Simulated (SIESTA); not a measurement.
**SrNbO3 under changes of volume**

One of the cells (13.481 Å³/atom); the others are scaled copies at fixed shape and fractional positions:

```
Nb Sr O
1.0
     4.06969    0.00000    0.00000
     0.00000    4.06969    0.00000
     0.00000    0.00000    4.06969
Nb Sr O
1 1 3
Cartesian
  0.0000 0.0000 0.0000
  2.0348 2.0348 2.0348
  2.0348 0.0000 0.0000
  0.0000 0.0000 2.0348
  0.0000 2.0348 0.0000
```

The cell comes from a database or a generator and needn't be the stable form of this composition.

| Property | Result |
| --- | --- |
| Program | SIESTA 5.4.2 |
| Functional | PBEsol |
| Potentials or basis | PseudoDojo 0.4 standard (PBEsol files) |
| Basis | DZP (energy shift 0.003 Ry; two zetas on semicore shells; d shell added on Sr) |
| Grid cutoff | 800 Ry |
| Energy shift | 0.003 Ry |
| k mesh | 5 × 5 × 5 |
| Occupations | fermi-dirac, width 0.05 eV |
| Spin | no spin polarisation |

```tsv
volume (Å³/atom)	energy over the lowest point (meV/atom)	pressure (GPa)
12.672	?	?
12.942	4.65	4.9
13.211	0.00	0.8
13.481	1.81	-2.8
13.750	9.37	-6.1
14.020	22.34	-9.1
14.290	39.97	-11.7
```

Q: What does the run at 12.672 Å³/atom give?

A: Energy over the lowest point 16.48 meV/atom; pressure 9.3 GPa.

Worked out: A Birch-Murnaghan fit of order 3 (a polynomial in V^(-2/3)) to the other rows has its minimum at 13.27 Å³/atom with B0 = V·E''(V) = 185 GPa and B' = 4.1. It gives 16.50 meV/atom at 12.672 Å³/atom, against the run's 16.48, and -dE/dV = 9.3 GPa, against 9.3.

Energies are extrapolated to zero smearing.

Caveats: the basis of atomic orbitals isn't converged, which shifts pressures, moduli and gaps; an odd number of electrons without spin polarisation forces a metal; a magnetic or distorted state may lie lower.

Time and hardware: 7 timed runs behind this (PBEsol single point; inputs of 5 atoms) needed 2 to 2.6 min of wall time each (median 2.3 min), on one thread of Intel Xeon Platinum 8488C (Sapphire Rapids). Launch command of the longest: `siesta < SrNbO3.fdf > SrNbO3.out 2>&1`. The hosts were shared, so the times are rough.
